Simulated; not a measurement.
Runs of the program on ZnPt. It takes space group P4/mmm (No. 123, tetragonal). The conventional cell has a = 2.864 Å, b = 2.864 Å, c = 3.510 Å, α = 90.00°, β = 90.00°, γ = 90.00°. Around Pt (site symmetry 4/mmm) lie 8 Zn at 2.68 Å and 4 Pt at 2.86 Å. Zn (site symmetry 4/mmm) is surrounded by 8 Pt at 2.68 Å and 4 Zn at 2.86 Å.

| task | level | U | cell | points for each segment of the path | hubbard projectors | double counting | target pressure (GPa) | gap on the mesh (eV) | pressure (GPa) |
| --- | --- | --- | --- | --- | --- | --- | --- | --- | --- |
| band structure | revPBE | - | as given | 14 | - | - | - | none | (a) |
| relaxation of cell and atoms | LDA+U | Pt d U = 8 eV | relaxed | - | ortho-atomic (the default) | fll (the default) | - | none | 0.0 |
| relaxation of cell and atoms | PBEsol | - | relaxed to 10 GPa | - | - | - | 10 | none | 10.0 |
| relaxation of cell and atoms | PBEsol | - | relaxed to 30 GPa | - | - | - | 30 | none | 30.0 |
| band structure | LDA | - | as given | 14 | - | - | - | none | -10.9 |

Alike in all rows: potentials or basis built-in PAW; no spin polarisation; k mesh 9 × 9 × 8; cutoff (eV) 420; smearing fermi-dirac 0.05 eV.

Q: Estimate the missing entries.

A: (a) 5.6.

Caveats: the PAW data sets come from PBE, with cores solved anew for the run's functional, which leaves a small shift of forces and pressure; the plane-wave basis is chosen anew once the cell has moved, so the energies of steps on either side of that aren't comparable (some runs); spin-orbit coupling is left out, which moves the levels of the heavy elements (some runs); U without spin polarisation on a metal has little footing (some runs); the U is typed as a test and isn't derived for this compound (some runs).

A k mesh can miss the band edges, and the runs leave out spin-orbit coupling on Pt.

A gap of «none» marks a metal or a gap under the smearing width.

Runs at the PBE level aren't shown here.

Wall times with 2 atoms in the input: LDA band structure, 1.9 s; revPBE band structure, 1.9 s; PBEsol cell relaxation (2 runs), 6.2 to 8.6 s each; LDA+U cell relaxation, 12 s. They ran on 2 threads of Arm Neoverse V2. Launch command: `dft run input.yaml --threads 2 --pin off --max-ram 5632MiB --backend cpu --events-out ev --progress --plain --runs-dir out`. The times give a sense of scale, and aren't a controlled comparison. The hosts were shared, so the times are rough. The program was a development build.
